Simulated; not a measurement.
Crystal: TiZn3.

```xyz
4
Lattice="3.8808 0.0000 0.0000 0.0000 3.8808 0.0000 0.0000 0.0000 3.8808" Properties=species:S:1:pos:R:3 pbc="T T T"
Zn    1.9404    0.0000    1.9404
Zn    1.9404    1.9404    0.0000
Zn    0.0000    1.9404    1.9404
Ti    0.0000    0.0000    0.0000
```

The cell comes from a database or a generator and needn't be the stable form of this composition.

Base run:

| Quantity | Value |
| --- | --- |
| Program | unnamed code |
| Functional | r2SCAN |
| Potentials or basis | built-in PAW |
| Cutoff | 500 eV (not typed: the program's choice for these potentials) |
| k mesh | 5 × 5 × 5 |
| Occupations | fermi-dirac, width 0.05 eV |
| Spin | no spin polarisation |

Its results: band gap on the k mesh none (metal or under the smearing width); pressure -0.2 GPa.

The run is repeated on the same cell with these changes: functional from r2SCAN to PBEsol; cutoff from 500 eV (not typed: the program's choice for these potentials) to 420 eV (not typed: the program's choice for these potentials). What comes out?

Band gap on the k mesh none (metal or under the smearing width); pressure -2.1 GPa.

Caveats: the PAW data sets come from PBE, with cores solved anew for the run's functional, which leaves a small shift of forces and pressure.

Wall times with 4 atoms in the input: PBEsol band structure, 3.5 s; r2SCAN band structure, 6.7 s. They ran on 2 threads of Arm Neoverse V1. Launch command: `dft run input.yaml --threads 2 --pin off --max-ram 5632MiB --backend cpu --events-out ev --progress --plain --runs-dir out`. Each time covers all that its run computed. The hosts were shared with other jobs. The program was a development build.
